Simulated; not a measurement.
TePd:

```
CELL_PARAMETERS angstrom
4.15210 0.00000 0.00000
-2.07605 3.59582 0.00000
0.00000 0.00000 5.67190
ATOMIC_POSITIONS crystal
Te 0.66667 0.33333 0.75000
Te 0.33333 0.66667 0.25000
Pd 0.00000 0.00000 0.50000
Pd 0.00000 0.00000 0.00000
```

Below is the output of the program for this cell. Logs are shortened: lines on timing, memory, paths and dates and some standing lists are left out, and cuts for length are marked.

```text
Warning: RAYON_NUM_THREADS=2 ignored (pool sized by the plan → 2); use --threads N
hamiltonian.pseudopotentials.datasets: crystal makes datasets for this crystal and solves the spheres of its atoms anew in each pass: cutoff 260.0 eV, the density's 1040.0 eV; for an error of 0.50 meV an atom under PBE, 2.0 meV for the cell; an energy difference from a run of another recipe may be off by several times the error for the cell, under r2SCAN by more, where some 0.1 meV an atom stays at smaller errors; Pd in spheres of 1.376 Å, 10 of its electrons in bands, 8 on its site; Te in spheres of 1.376 Å, 6 of its electrons in bands, 10 on its site; only band paths and densities of states list, in semicore columns, the levels of the semicore shells that are solved separately: 4s of Pd, 4p of Pd, 4d of Te
band count auto-derived: 21 (N_el = 32.0; filled up to band 16; 20 by the electrons, moments and atoms)
Engine: dft, x86_64-unknown-linux-gnu
Pseudopotentials: kind: all_electron
Pseudopotential: Te, paw, valence charge 16, recommended cutoff 260 eV (normal), crystal/all_electron/pbesol/scalar/gaussian/Te, Koelling and Harmon's equation, gaussian nucleus
Pseudopotential: Pd, paw, valence charge 18, recommended cutoff 260 eV (normal), crystal/all_electron/pbesol/scalar/gaussian/Pd, Koelling and Harmon's equation, gaussian nucleus
Functional definition: PBEsol
  exchange = pbesol_x
  correlation = pbesol_c
Crystal: 4 atoms, lattice volume = 84.683 Å³
Basis set: ecut = 260 eV, 795 PW (Γ), exchange–correlation on 48×48×60 points (8 copies of the dense FFT grid, shifted against one another)
Bands: 21, of which v1, the nominal top of the filled ones, is band 16 counted from 1 (15 counted from 0)
Symmetry: 24 space group operations
Space group: P63/mmc (ITA 194), of the structure as read, at distance tolerance 4.4e-5 Å
k-points: 24 of 245
Non-local potential: Te, projectors of the file, l = 0: 1, l = 1: 1
Non-local potential: Pd, projectors of the file, l = 0: 1, l = 1: 1, l = 2: 2
PAW form: soft (Blöchl's): semilocal exchange-correlation on the pseudo side does not see the compensation charge
PAW one-centre angular grid: Te, 110 points (default); XC on its mesh's 1857 points in the sphere
PAW one-centre angular grid: Pd, 590 points (default); XC on its mesh's 1877 points in the sphere
Initial density: superposition of atomic densities (neutral atoms: chi_scale 0, normalization atom)
Initial wavefunctions: pseudopotential atomic-orbital guess
Functional: x = pbesol(κ = 0.804, μ = 0.12345679012345678), c = pbesol(β = 0.046)
iter 1 solved again at ethr=5.33e-3 eV; its pass at ethr=1.00e-1 eV (dr2=1.71e0 eV) is discarded
[... 23 lines left out ...]
Past the cutoff: the bands carry plane waves up to 1.75 times it, of which those up to 1.5 times it add -0.000208 eV an atom, each by itself; the spheres take 0.000256 eV an atom off the energy for waves past 1.75 times it
By the cutoff:   a pressure is off by up to 0.007 GPa (1.2 times the spheres' own share and the shells' term, over an atom's volume, and 0.004 GPa: a bound that held against runs at twice the plane waves)
Past the cutoffs: a stress includes 0.0010 GPa for waves and charges beyond them, in addition to the slope of what the spheres take
In the spheres:  the bands' charges fall short by 1.0e-7 e at most (sound up to 1e-3), those of shells solved beside the bands by 3.4e-7 e (sound up to 5e-4)
Fermi energy:    17.051352 eV
--- Per-component energies (eV) ---
  E_band       = 401.855233
  E_kinetic    = 439.206733
  E_local      = -5870.380739  (includes V_loc(G=0)·N_el)
  E_nonlocal   = 458.373902
  E_hartree    = 3014.771344
  E_xc         = -330.575504
  E_vxc        = -361.058893  (∫ρ·V_xc dr)
  E_paw        = -652217.563594  (= ΣΔE_a)
  E_vpaw       = -19156.728581  (= ΣTr[D̂ρ^β])
  E_ewald      = -8451.126206
  E_smearing   = -0.017650  (= −TS)
  E_closure    = 18862.909010  (closes the sum)
  Σ components = -644094.402704   (vs F -644094.402704, Δ=0.00e0)
  The terms above E_closure are by the made datasets' own strengths, without shells solved beside the bands.
--- Forces (eV/Å), atoms counted from 1 ---
  atom   1  Te    -0.00000000    -0.00000000     0.00000000
  atom   2  Te     0.00000000     0.00000000    -0.00000000
  atom   3  Pd    -0.00000000     0.00000000     0.00000000
  atom   4  Pd    -0.00000000     0.00000000    -0.00000000
  max |Σ_I F_I| component: 1.85e-17 eV/Å
--- Stress (GPa, compression-positive) ---
       -0.412693       0.000000      -0.000000
        0.000000      -0.412693      -0.000000
       -0.000000      -0.000000      -1.288526
  P = ⅓ Tr σ = -0.7046 GPa (-7.046 kbar)
  It holds what live shells' own plane waves past their cutoff add
--- Band table (eV; the first three rows and the last of 24) ---
  k-point 0: bands = ["3.5037", "5.8873", "10.4673", "11.5543", "11.5543", "12.4935", "13.3240", "13.3240", "13.7809", "13.7809", "14.8306", "14.8306", "15.9133", "15.9133", "16.7354", "17.5041", "18.8024", "18.8024", "19.3015"]
  k-point 1: bands = ["3.6581", "5.5156", "11.0238", "11.6940", "11.6940", "12.6610", "13.4211", "13.4211", "13.4262", "13.4262", "14.5261", "14.5261", "16.2094", "16.5076", "16.5076", "16.6001", "18.6635", "18.6635", "19.8281"]
  k-point 2: bands = ["4.1045", "4.7803", "12.0997", "12.0997", "12.1988", "12.7226", "12.7226", "12.8950", "13.7093", "13.7093", "14.1052", "14.1052", "15.3458", "15.3483", "17.4449", "17.4449", "18.2149", "18.2149", "20.9123"]
  k-point 23: bands = ["5.1858", "5.2763", "11.0421", "11.1997", "11.7355", "12.2775", "12.6531", "12.9303", "13.7045", "14.0297", "14.0919", "14.3149", "14.5411", "14.6850", "15.0629", "15.3590", "18.3774", "18.9892", "21.9264"]
```

Q: Write the input and the command behind it.

A: Band structure with PBEsol, no spin polarisation. The files as run (others can give the same):

input.yaml
```yaml
crystal:
  lattice:
    - [4.1521, 0.0, 0.0]
    - [-2.07605, 3.5958240791, 0.0]
    - [0.0, 0.0, 5.6719]
  atoms:
    - { symbol: Te, position: [0.6666666667, 0.3333333333, 0.75] }
    - { symbol: Te, position: [0.3333333333, 0.6666666667, 0.25] }
    - { symbol: Pd, position: [0.0, 0.0, 0.5] }
    - { symbol: Pd, position: [0.0, 0.0, 0.0] }
kpoints:
  mp_grid: { grid: [7, 7, 5] }
  band_path:
    path:
      - [0.0, 0.0, 0.0]
      - [0.5, 0.0, 0.0]
      - [0.3333333333, 0.3333333333, 0.0]
      - [0.0, 0.0, 0.0]
      - [0.0, 0.0, 0.5]
      - [0.5, 0.0, 0.5]
      - [0.3333333333, 0.3333333333, 0.5]
      - [0.0, 0.0, 0.5]
    npoints: 8
scf:
  occupations: { method: fermi_dirac, width: 0.05 }
hamiltonian:
  xc: pbesol
  pseudopotentials: { kind: all_electron, datasets: crystal }
output:
  forces: true
  stress: true
  eigenvalues: true
```

Potentials or basis: all-electron PAW datasets made for the crystal.
Command:
```bash
$ dft run input.yaml --threads 2 --pin off --max-ram 8192MiB --backend cpu --events-out ev --progress --plain --runs-dir out
```

Caveat: spin-orbit coupling is left out, which moves the levels of the heavy elements.

Run time: the PBEsol band structure behind this (4 atoms in its input) took 41 s of wall time on 2 threads of Intel Xeon at 2.5 GHz (Skylake/Cascade Lake), with a peak memory of 0.65 GiB. The host was shared with other jobs. The program was a development build.
